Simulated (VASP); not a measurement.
Crystal: LaP.

```
P La
1.0
     0.00000    3.05451    3.05451
     3.05451    0.00000    3.05451
     3.05451    3.05451    0.00000
P La
1 1
Direct
  0.50000 0.50000 0.50000
  0.00000 0.00000 0.00000
```

| Property | Result |
| --- | --- |
| Program | VASP 6.6.1 |
| Task | relaxation of cell and atoms |
| Functional | PBE |
| Potentials or basis | VASP PAW PBE potentials, release 64 (P, La) |
| Cutoff | 600 eV |
| k mesh | 5 × 5 × 5 |
| Occupations | methfessel-paxton, width 0.0578 eV |
| Spin | no spin polarisation |

At the start: pressure -1.8 GPa; volume 28.50 Å³/atom.

**Question.** Where does the relaxation end?

**Answer.** Over 3 steps the energy falls by 4.6 meV/atom and the volume is 27.71 Å³/atom (-2.8 %); space group Fm-3m (No. 225, to 0.05 Å).

Step by step:
```tsv
step	energy change (eV)	largest force (eV/Å)	pressure (GPa)	volume (Å³)
1	0.0000	0.0000	-1.82	57.00
2	-0.0047	0.0000	1.46	54.37
3	-0.0092	0.0000	-0.02	55.42
```

Final structure:
```yaml
crystal:
  lattice:
    - [0.00000, 3.02607, 3.02607]
    - [3.02607, 0.00000, 3.02607]
    - [3.02607, 3.02607, 0.00000]
  atoms:
    - { symbol: P, position: [0.50000, 0.50000, 0.50000] }
    - { symbol: La, position: [0.00000, 0.00000, 0.00000] }
```

Time and hardware: the PBE cell relaxation behind this (2 atoms in its input) needed 54 s on one MPI rank of Intel Xeon Platinum 8488C (Sapphire Rapids). Command: `mpirun -np 1 vasp_std > vasp.out`. The host was shared with other jobs.
